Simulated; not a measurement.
Crystal: SbPd.

```
CELL_PARAMETERS angstrom
4.07530 0.00000 0.00000
-2.03765 3.52931 0.00000
0.00000 0.00000 5.59100
ATOMIC_POSITIONS crystal
Sb 0.66667 0.33333 0.75000
Sb 0.33333 0.66667 0.25000
Pd 0.00000 0.00000 0.50000
Pd 0.00000 0.00000 0.00000
```

Base run:

* Program: an electronic-structure code
* Functional: r2SCAN
* Potentials or basis: all-electron LAPW, scalar-relativistic
* Cutoff: 250 eV (chosen from the basis error)
* Basis error allowed: 0.002 eV/atom
* k mesh: 8 × 8 × 5
* Occupations: fermi-dirac, width 0.05 eV
* Spin: no spin polarisation

Its results: pressure 3.2 GPa.

Problem. The run is repeated on the same cell with these changes: functional from r2SCAN to PBEsol. What comes out?

Solution. Pressure 0.5 GPa.

Of two timed runs behind this (inputs of 4 atoms), the shorter took 22 s of wall time and the longer 26 s, on 2 threads of AMD EPYC 7R13 (Zen 3). The hosts were shared, and the program was a development build.
